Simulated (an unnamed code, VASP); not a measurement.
# AlAs: VASP beside the unnamed code

```xyz
4
Lattice="4.0024 0.0000 0.0000 -2.0012 3.4662 0.0000 0.0000 0.0000 6.5778" Properties=species:S:1:pos:R:3 pbc="T T T"
Al    0.0000    2.3108    0.0045
Al    2.0012    1.1554    3.2934
As    0.0000    2.3108    2.4688
As    2.0012    1.1554    5.7577
```

Measurements of this composition are mostly on another form, of space group No. 216.

Alike in both runs: task single point; functional PBE; k mesh 6 × 6 × 4; occupations gaussian, width 0.1 eV; no spin polarisation.

|  | VASP | unnamed code |
| --- | --- | --- |
| version | VASP 6.6.1 | unnamed code |
| potentials or method | VASP PAW PBE potentials, release 64 (Al, As) | scalar-relativistic, plane waves, PAW |
| plane-wave cutoff (eV) | 520 | 420 |
| valence electrons in the cell | 16 | 36 |

The unnamed code gave:

* gap on the k mesh at the Fermi level (eV): 1.75
* least direct gap on the mesh (eV): 1.79
* pressure (GPa): 2.1
* largest component of the traceless stress (GPa): 0.09
* rms of the force components (eV/Å): 0.005

Task: Estimate VASP's values.

Result: gap on the k mesh at the Fermi level (eV): 1.74; least direct gap on the mesh (eV): 1.78; pressure (GPa): 2.3; largest component of the traceless stress (GPa): 0.08; rms of the force components (eV/Å): 0.005.

Atom by atom the forces differ by 0.001 eV/Å (rms over components). With one functional, cell and mesh, what is left measures potentials, basis and numerics. The two sets of potentials don't hold the same shells in valence.

A k mesh can miss the band edges. A hybrid or GW would open this gap; PBE tends to underestimate it.

Time and hardware:

|  | VASP | unnamed code |
| --- | --- | --- |
| wall time | not given | 2.7 s |
| run on | 1 core | 1 thread |
| processor | Intel Xeon 6975P-C (Granite Rapids) | Arm Neoverse V2 |
| launch command | `mpirun -np 1 vasp_std > vasp.out` | `dft run input.yaml --threads 1 --pin off --max-ram 2560MiB --backend cpu --events-out ev --progress --plain --runs-dir out` |

Each time is that of a single run on a shared host, so it is rough. A time includes anything else that the run computed. The unnamed code was a development build. These times show the scale of the cost.
